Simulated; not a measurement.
Input, command and steps of a relaxation.

```yaml
crystal:
  lattice:
    - [3.9937811589, 0.0, 0.0]
    - [0.0, 3.9937811589, 0.0]
    - [0.0, 0.0, 7.8226068779]
  atoms:
    - { symbol: Nb, position: [0.0, 0.0, 0.0] }
    - { symbol: Nb, position: [0.5, 0.5, 0.5] }
    - { symbol: Pd, position: [0.0, 0.5, 0.25] }
    - { symbol: Pd, position: [0.5, 0.0, 0.25] }
    - { symbol: Pd, position: [0.5, 0.5, 0.0] }
    - { symbol: Pd, position: [0.5, 0.0, 0.75] }
    - { symbol: Pd, position: [0.0, 0.5, 0.75] }
    - { symbol: Pd, position: [0.0, 0.0, 0.5] }
basis:
  ecutwfc: 420
kpoints:
  mp_grid: { grid: [10, 10, 6] }
hamiltonian:
  xc: pbesol
scf:
  occupations: { method: gaussian, width: 0.1 }
output:
  forces: true
  stress: true
  eigenvalues: true
  write_density: true
  write_potential: true
  elf: true
  volumetric_format: npy
relax:
  adjacent_minimum: "off"
  f_tol: 0.008
  max_steps: 40
  cell: { stress_tol: 0.015, fix: [a, b, gamma] }
```

```bash
dft run input.yaml --threads 1 --pin off --max-ram 2560MiB --backend cpu --events-out ev --progress --plain --runs-dir out
```

Method: DFT PBEsol, scalar-relativistic, plane waves, PAW.

Of 5 frames 4 are shown, positions in Å and forces in eV/Å; the SCF threshold varies from step to step. Steps run on the plane waves of an earlier cell, with a Pulay correction in the pressure. The basis is chosen afresh for the last frame, the zero of the energies, and at times for earlier ones too; energy and pressure can step there, also at an unchanged geometry. Where two frames share a geometry here, they differ by under 2 meV/atom and 0.3 GPa. The mark taken_back stands on steps that the optimiser undid.

```xyz
8
Lattice="3.9938 0.0000 0.0000 0.0000 3.9938 0.0000 0.0000 0.0000 7.8226" Properties=species:S:1:pos:R:3:forces:R:3 pbc="T T T" step=1 free_energy_over_end_meV_per_atom=3.23 pressure_GPa=-8.29
Nb    0.0000    0.0000    0.0000    0.0000    0.0000    0.0000
Nb    1.9969    1.9969    3.9113    0.0000    0.0000    0.0000
Pd    0.0000    1.9969    1.9557    0.0000    0.0000    0.0000
Pd    1.9969    0.0000    1.9557    0.0000    0.0000    0.0000
Pd    1.9969    1.9969    0.0000    0.0000    0.0000    0.0000
Pd    1.9969    0.0000    5.8670    0.0000    0.0000    0.0000
Pd    0.0000    1.9969    5.8670    0.0000    0.0000    0.0000
Pd    0.0000    0.0000    3.9113    0.0000    0.0000    0.0000
8
Lattice="3.9938 0.0000 0.0000 0.0000 3.9938 0.0000 0.0000 0.0000 7.5849" Properties=species:S:1:pos:R:3:forces:R:3 pbc="T T T" step=2 free_energy_over_end_meV_per_atom=3.30 pressure_GPa=-1.83 taken_back
Nb    0.0000    0.0000    0.0000    0.0000    0.0000    0.0000
Nb    1.9969    1.9969    3.7925    0.0000    0.0000    0.0000
Pd    0.0000    1.9969    1.8962    0.0000    0.0000    0.0000
Pd    1.9969    0.0000    1.8962    0.0000    0.0000    0.0000
Pd    1.9969    1.9969    0.0000    0.0000    0.0000    0.0000
Pd    1.9969    0.0000    5.6887    0.0000    0.0000    0.0000
Pd    0.0000    1.9969    5.6887    0.0000    0.0000    0.0000
Pd    0.0000    0.0000    3.7925    0.0000    0.0000    0.0000
8
Lattice="3.9938 0.0000 0.0000 0.0000 3.9938 0.0000 0.0000 0.0000 7.7083" Properties=species:S:1:pos:R:3:forces:R:3 pbc="T T T" step=3 free_energy_over_end_meV_per_atom=-0.06 pressure_GPa=-5.35
Nb    0.0000    0.0000    0.0000    0.0000    0.0000    0.0000
Nb    1.9969    1.9969    3.8542    0.0000    0.0000    0.0000
Pd    0.0000    1.9969    1.9271    0.0000    0.0000    0.0000
Pd    1.9969    0.0000    1.9271    0.0000    0.0000    0.0000
Pd    1.9969    1.9969    0.0000    0.0000    0.0000    0.0000
Pd    1.9969    0.0000    5.7812    0.0000    0.0000    0.0000
Pd    0.0000    1.9969    5.7812    0.0000    0.0000    0.0000
Pd    0.0000    0.0000    3.8542    0.0000    0.0000    0.0000
8
Lattice="3.9938 0.0000 0.0000 0.0000 3.9938 0.0000 0.0000 0.0000 7.7039" Properties=species:S:1:pos:R:3:forces:R:3 pbc="T T T" step=5 free_energy_over_end_meV_per_atom=0.00 pressure_GPa=-5.23
Nb    0.0000    0.0000    0.0000    0.0000    0.0000    0.0000
Nb    1.9969    1.9969    3.8520    0.0000    0.0000    0.0000
Pd    0.0000    1.9969    1.9260    0.0000    0.0000    0.0000
Pd    1.9969    0.0000    1.9260    0.0000    0.0000    0.0000
Pd    1.9969    1.9969    0.0000    0.0000    0.0000    0.0000
Pd    1.9969    0.0000    5.7779    0.0000    0.0000    0.0000
Pd    0.0000    1.9969    5.7779    0.0000    0.0000    0.0000
Pd    0.0000    0.0000    3.8520    0.0000    0.0000    0.0000
```

The run took 5.2 min on 1 thread of Arm Neoverse V1, on a shared host, peak memory 0.81 GiB.